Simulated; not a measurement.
Crystal: Sb.

```
Sb
1.0
     3.12240    0.00000    0.00000
     0.00000    4.34752    0.00000
    -0.03891    0.00000    4.40585
Sb
2
Direct
  0.01139 0.25000 0.24117
  0.98861 0.75000 0.75883
```

This isn't the form of Sb at room conditions, which is rhombohedral.

Base run:

| Property | Result |
| --- | --- |
| Program | unnamed code |
| Functional | LDA |
| Potentials or basis | all-electron LAPW, scalar-relativistic |
| Cutoff | 205 eV |
| Density cutoff | 819 eV |
| Basis error allowed | 0.001 eV/atom |
| k mesh | 9 × 6 × 6 |
| Occupations | fermi-dirac, width 0.05 eV |
| Spin | no spin polarisation |

Its results: pressure -3.3 GPa; largest force 0.038 eV/Å.

**Question.** The run is repeated on the same cell with these changes: functional from LDA to r2SCAN. What comes out?

**Answer.** Pressure -0.8 GPa; largest force 0.046 eV/Å.

Not every run made on this cell is shown here.

Wall times with 2 atoms in the input: LDA band structure, 35 s; r2SCAN band structure, 41 s. They ran on one thread of Arm Neoverse V2. The times give a sense of scale, and aren't a controlled comparison. The hosts were shared, and the program was a development build.
